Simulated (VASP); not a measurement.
Crystal: ScF3.

```
Sc F
1.0
     4.01245    0.00000    0.00000
     0.00000    4.01245    0.00000
     0.00000    0.00000    4.01245
Sc F
1 3
Direct
  0.00000 0.00000 0.00000
  0.00000 0.00000 0.50000
  0.00000 0.50000 0.00000
  0.50000 0.00000 0.00000
```

- Program: VASP 6.6.1
- Task: relaxation of cell and atoms
- Functional: optB86b-vdW
- Potentials or basis: VASP PAW PBE potentials, release 64 (Sc_sv, F)
- Cutoff: 600 eV
- k mesh: 7 × 7 × 7
- Occupations: fermi-dirac, width 0.05 eV
- Spin: no spin polarisation

At the start: pressure 2.4 GPa; volume 16.15 Å³/atom.

How do energy, volume and symmetry change on relaxing?

Over 3 steps the energy falls by 2.8 meV/atom and the volume is 16.54 Å³/atom (+2.4 %); space group Pm-3m (No. 221, to 0.05 Å).

The path:
| step | energy change (eV) | largest force (eV/Å) | pressure (GPa) | volume (Å³) |
| --- | --- | --- | --- | --- |
| 1 | 0.0000 | 0.0000 | 2.38 | 64.60 |
| 2 | -0.0092 | 0.0000 | -0.97 | 66.87 |
| 3 | -0.0114 | 0.0000 | 0.00 | 66.17 |

Final structure:
```
CELL_PARAMETERS angstrom
4.04464 0.00000 0.00000
0.00000 4.04464 0.00000
0.00000 0.00000 4.04464
ATOMIC_POSITIONS crystal
Sc 0.00000 0.00000 0.00000
F 0.00000 0.00000 0.50000
F 0.00000 0.50000 0.00000
F 0.50000 0.00000 0.00000
```

Caveat: the PAW data sets were made with another functional, which shifts forces and pressure a little.

The optB86b-vdW cell relaxation behind this (4 atoms in its input) took 2.5 min of wall time on one MPI rank of Intel Xeon Platinum 8488C (Sapphire Rapids). Launch command: `mpirun -np 1 vasp_std > vasp.out`. The host was shared with other jobs, which can slow a run.
